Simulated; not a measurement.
Input of a run:

File input.yaml:

```yaml
crystal:
  lattice:
    - [4.5108652591, 0.0, 0.0]
    - [-2.2554326296, 3.9065239075, 0.0]
    - [0.0, 0.0, 7.52254615]
  atoms:
    - { symbol: Eu, position: [0.0, 0.0, 0.0], spin: 3.5 }
    - { symbol: Sb, position: [0.3333333333, 0.6666666667, 0.26742567] }
    - { symbol: Sb, position: [0.6666666667, 0.3333333333, 0.73257433] }
    - { symbol: Zn, position: [0.3333333333, 0.6666666667, 0.63849701] }
    - { symbol: Zn, position: [0.6666666667, 0.3333333333, 0.36150299] }
hamiltonian:
  xc: pbe
  pseudopotentials: { kind: paw }
magnetization:
  spin_polarized: true
  initial_magnetization: 3.5
  spin_locking: { lock_magnetization: hard }
kpoints:
  mp_grid: { grid: [6, 6, 3] }
scf:
  occupations: { method: fermi_dirac, width: 0.05 }
  lower_state_search: "off"
output:
  forces: true
  stress: true
  eigenvalues: true
```

Potentials or basis: built-in PAW.

The run is started by

```sh
$ dft run input.yaml --threads 2 --pin off --max-ram 5632MiB --backend cpu --events-out ev --progress --plain --runs-dir out
```

Estimate the pressure.

2.0 GPa.

What does it give for the largest force?

0.180 eV/Å.

Stress tensor (GPa, compression positive):
```
2.63 0.00 0.00
0.00 2.63 0.00
0.00 0.00 0.80
```

Caveat: spin-orbit coupling is left out, which moves the levels of the heavy elements; the total moment is fixed, so each spin has its own Fermi level; a cell with one magnetic atom can't hold antiferromagnetic order, which such compounds often take; without U or exact exchange the f levels are misplaced, which can close gaps and shift moments and volumes; the thresholds are loose for stress. The state reached can hang on the start; a lower one may exist.

Run time: the PBE single point behind this (5 atoms in its input) took 19 s of wall time on 2 threads of Arm Neoverse V2, with a peak memory of 0.52 GiB. The host was shared, so the time is rough. The program was a development build.
